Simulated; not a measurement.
The system is Cs2PtC2.

```
CELL_PARAMETERS angstrom
5.63010 0.00000 0.00000
-2.81505 4.87581 0.00000
0.00000 0.00000 5.22940
ATOMIC_POSITIONS crystal
Pt 0.00000 0.00000 0.00000
Cs 0.66667 0.33333 0.73170
Cs 0.33333 0.66667 0.26830
C 0.00000 0.00000 0.62050
C 0.00000 0.00000 0.37950
```

* Program: an electronic-structure code
* Task: single point
* Functional: PBE
* Potentials or basis: built-in PAW
* Cutoff: 420 eV (not typed: the program's choice for these potentials)
* k mesh: 6 × 6 × 5
* Occupations: fermi-dirac, width 0.05 eV
* Spin: no spin polarisation

On this cell: pressure 1.4 GPa; largest force 0.911 eV/Å; band gap on the k mesh 1.86 eV, indirect (least direct gap 1.94 eV).

The same run follows on a disturbed copy (atoms moved at random, drawn with an rms of 0.05 Å):

```
Pt Cs C
1.0
     5.63010    0.00000    0.00000
    -2.81505    4.87581    0.00000
     0.00000    0.00000    5.22940
Pt Cs C
1 2 2
Direct
  0.99651 0.98929 0.00600
  0.66982 0.34049 0.71804
  0.32921 0.66527 0.27968
  0.00039 0.00287 0.62039
  0.00137 0.00825 0.37771
```

Task: What changes?

Result: The energy moves by +8.2 meV/atom; pressure 1.2 GPa; largest force 1.073 eV/Å; band gap on the k mesh 1.80 eV, indirect (least direct gap 1.86 eV).

Forces in eV/Å, atoms in the order of the input:
```
Pt  -0.162  0.593 -0.879
Cs  -0.011 -0.083  0.064
Cs   0.031  0.055 -0.046
C    0.044 -0.165  0.669
C    0.098 -0.400  0.192
```

Stress tensor (GPa, compression positive):
```
 1.14  0.01 -0.01
 0.01  1.28  0.06
-0.01  0.06  1.23
```

Caveats: odd divisions of the mesh miss points on the zone boundary, where band edges often lie, so the gap on the mesh can be too wide; spin-orbit coupling is left out, which moves the levels of the heavy elements.

A k mesh can miss the band edges.

Cost: of two timed runs behind this (PBE single point; inputs of 5 atoms), the shorter needed 9.6 s of wall time and the longer 19 s, on 2 threads of Intel Xeon at 2.7 GHz. Launch command: `dft run input.yaml --threads 2 --pin off --max-ram 5120MiB --backend cpu --events-out ev --progress --plain --runs-dir out`. The hosts were shared with other jobs. The program was a development build.
